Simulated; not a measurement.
A run of the program is set up as follows.

Contents of input.yaml:

```yaml
crystal:
  lattice:
    - [-2.2236166581, 2.2236166581, 5.0517630417]
    - [2.2236166581, -2.2236166581, 5.0517630417]
    - [2.2236166581, 2.2236166581, -5.0517630417]
  atoms:
    - { symbol: Ir, position: [0.23877015, 0.23877015, 0.0] }
    - { symbol: La, position: [0.57852601, 0.57852601, 0.0] }
    - { symbol: Ge, position: [0.00048547, 0.00048547, 0.0] }
    - { symbol: Ge, position: [0.84262793, 0.34262793, 0.5] }
    - { symbol: Ge, position: [0.34262793, 0.84262793, 0.5] }
hamiltonian:
  xc: pbesol
  pseudopotentials: { kind: paw }
  dispersion: d4
kpoints:
  mp_grid: { grid: [8, 8, 8] }
scf:
  occupations: { method: fermi_dirac, width: 0.05 }
output:
  forces: true
  stress: true
  eigenvalues: true
relax:
  f_tol: 0.01
  max_steps: 40
  cell: { stress_tol: 0.05 }
```

Potentials or basis: built-in PAW.

Launch:

```console
$ dft run input.yaml --threads 2 --pin off --max-ram 5632MiB --backend cpu --events-out ev --progress --plain --runs-dir out
```

Problem. What does it give for the relaxed volume?

Solution. 19.20 Å³/atom.

Problem. Predict the relaxed cell.

Solution. a = 5.877 Å, b = 5.877 Å, c = 5.877 Å, α = 136.20°, β = 136.20°, γ = 63.67°.

Step by step:
```tsv
step	energy change (eV)	largest force (eV/Å)	volume (Å³)
1	0.0000	0.0410	99.91
2	-0.0361	0.0790	93.74
3	-0.0572	0.0154	96.15
4	-0.0574	0.0057	95.99
5	-0.0566	0.0059	95.99
```

Caveat: the plane-wave basis is chosen anew once the cell has moved, so the energies of steps on either side of that aren't comparable; pairwise dispersion overbinds metals, which lowers pressure and volume; the PAW data sets come from PBE, with cores solved anew for the run's functional, which leaves a small shift of forces and pressure. The run has no spin-orbit coupling, so splittings on Ir, La are missing.
